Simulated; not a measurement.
Polymorphs and borrowed structures of CaGa2P2

CaGa2P2 was placed in 4 structures, taken from a database of computed structures, borrowed from other compounds or built from prototypes, and relaxed with PBEsol and then r2SCAN+rVV10, symmetry kept. Energies are static, from a final single point; gaps are the least over its mesh and special points. Computed values for non-magnetic cells; some structures come from databases, others from prototypes and may be hypothetical.

```tsv
start	ends in	volume (Å³/atom)	energy, r2SCAN+rVV10 (meV/atom)	gap, r2SCAN+rVV10 (eV)	shaken (PBEsol)
BaCu2S2 type (No. 139)	I4/mmm	20.59	522	metal	falls 140 meV
CaGa2As2 type (No. 166)	R-3m	20.75	4	0.32	returns (10 atoms)
database cell P6_3/mmc (10 atoms)	P6_3/mmc	20.72	0	0.40	not tested
CaSi2Ni2 type (No. 139)	I4/mmm	19.05	309	metal	undecided on its mesh
```
Energies count from the lowest cell; the last column tells what a randomly displaced small cell does when relaxed without symmetry, which tests only the distortions that fit it.

The two lowest cells, from database cell P6_3/mmc (10 atoms) and CaGa2As2 type (No. 166), differ by 4 meV an atom, too little for a functional to decide. Other structures, not tried here, could lie lower.

The falls are PBEsol's, in meV an atom on the shaken cell's own mesh; a cell that falls isn't a minimum, and its place in the table may change once it distorts.

The cells in order of energy (the first three):
- database cell P6_3/mmc (10 atoms): P6_3/mmc, 20.72 Å³ an atom. Around Ca lie 6 P at 2.90 Å; around Ga lie 3 P at 2.42 Å and 1 Ga at 2.44 Å; around P lie 3 Ga at 2.42 Å and 3 Ca at 2.90 Å.
- CaGa2As2 type (No. 166): R-3m, 20.75 Å³ an atom. Ca is surrounded by 6 P at 2.90 Å; Ga is surrounded by 3 P at 2.42 Å and 1 Ga at 2.43 Å; P is surrounded by 3 Ga at 2.42 Å and 3 Ca at 2.90 Å.
- CaSi2Ni2 type (No. 139): I4/mmm, 19.05 Å³ an atom. Around Ca lie 2 Ga at 3.07 Å and 8 P at 3.19 Å; around Ga lie 1 Ga at 2.50 Å and 4 P at 2.52 Å and 1 Ca at 3.07 Å; around P lie 4 Ga at 2.52 Å and 4 Ca at 3.19 Å.

The lowest symmetric cell:
```
Ca Ga P
1.0
     3.82713    0.00000    0.00000
    -1.91357    3.31439    0.00000
     0.00000    0.00000   16.33613
Ca Ga P
2 4 4
Direct
  0.00000 0.00000 0.00000
  0.00000 0.00000 0.50000
  0.66667 0.33333 0.82458
  0.33333 0.66667 0.17542
  0.33333 0.66667 0.32458
  0.66667 0.33333 0.67542
  0.66667 0.33333 0.38469
  0.33333 0.66667 0.61531
  0.33333 0.66667 0.88469
  0.66667 0.33333 0.11531
```

Wall time of the runs with 5 to 10 atoms in the input: r2SCAN+rVV10 single point (4 runs), 12 to 36 s each; PBEsol relaxation (7 runs), 14 s to 18 min each; r2SCAN+rVV10 relaxation (4 runs), 53 s to 2.1 min each. They ran on 2 to 4 threads of various AMD EPYC and Arm Neoverse processors. Launch command of the longest: `dft run input.yaml --threads 2 --pin off --max-ram 2211MiB --backend cpu --events-out ev --progress --plain --runs-dir out`. This isn't a like-for-like benchmark. The hosts were shared, so the times are rough. The program was a development build.
